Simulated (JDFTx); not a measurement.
Runs of JDFTx 1.7.0 (patched build) on SnS. It takes space group Cmcm (No. 63, orthorhombic). The conventional cell has a = 4.148 Å, b = 11.480 Å, c = 4.177 Å, α = 90.00°, β = 90.00°, γ = 90.00°. Sn (site symmetry m2m) is surrounded by 5 S at 2.63 to 2.96 Å. S (site symmetry m2m) is surrounded by 5 Sn at 2.63 to 2.96 Å. Measurements of this composition are mostly on another form, of space group No. 62.

| task | level | potentials or basis | cell | k mesh | max SCF steps | SCF threshold on the energy | solver of the electrons | further solve for the empty bands | band ratio of the Davidson solver | gap on the mesh (eV) | pressure (GPa) | relaxed volume (Å³/atom) | largest force (eV/Å) |
| --- | --- | --- | --- | --- | --- | --- | --- | --- | --- | --- | --- | --- | --- |
| relaxation of cell and atoms | PBEsol | PseudoDojo-SR-PBEsol-0.4.1-standard | relaxed | 3 × 3 × 3 | 100 | 1e-09 Ha | scf | no | - | 0.93 | 0.0 | (a) | - |
| relaxation of cell and atoms | PBE+D2 | PseudoDojo-SR-PBE-0.5-standard | relaxed | 3 × 3 × 3 | 100 | 1e-09 Ha | scf | no | - | 1.05 | 0.0 | 23.74 | - |
| relaxation of cell and atoms | RPBE | PseudoDojo-SR-PBE-0.5-standard | relaxed | 3 × 3 × 3 | 100 | 1e-09 Ha | scf | no | - | 1.46 | 0.0 | 26.99 | 0.01 |
| single point | PBE | PseudoDojo-SR-PBE-0.5-standard | as given | 4 × 4 × 4 | 100 | 1e-09 Ha | scf | yes | - | 0.81 | -1.3 | - | (c) |
| relaxation of cell and atoms | LDA | PseudoDojo-SR-LDA-0.4.1-standard | relaxed | 3 × 3 × 3 | 100 | 1e-09 Ha | scf | no | - | 0.86 | 0.0 | 22.55 | - |
| single point | LDA | PseudoDojo-SR-LDA-0.4.1-standard | as given | 4 × 4 × 4 | 100 | 1e-09 Ha | scf | yes | - | 0.77 | (b) | - | 0.58 |

Alike in all rows: no spin polarisation; cutoff (eV) 980; smearing fermi-dirac 0.05 eV; the mesh is coarse, so values aren't converged.

Estimate the missing entries.

(a) 23.26; (b) -5.7; (c) 0.43.

Caveats: some runs use coarse meshes; spin-orbit coupling is left out, which moves the levels of the heavy elements; an odd mesh through Γ misses points on the zone boundary, where band edges often lie (some runs); the plane waves are those of the starting cell, so after so large a change of volume the result is rough (some runs); the cell was measured hot, at 905 K (some runs); the potentials were made for another functional, which shifts forces and pressure (some runs); the empty levels aren't tightly converged (some runs).

A k mesh can miss the band edges, and the runs leave out spin-orbit coupling on Sn.

Wall-clock times with 4 atoms in the input: PBE single point, 3.5 min; LDA single point, 3.8 min; LDA cell relaxation, 10 min; PBEsol cell relaxation, 10 min; PBE+D2 cell relaxation, 11 min; RPBE cell relaxation, 20 min. They ran on one thread of Arm Neoverse V1 or Arm Neoverse V2. Launch command: `jdftx -c 1 -i SnS.in -o SnS.out`. This isn't a like-for-like benchmark. The hosts were shared with other jobs, which can slow a run.
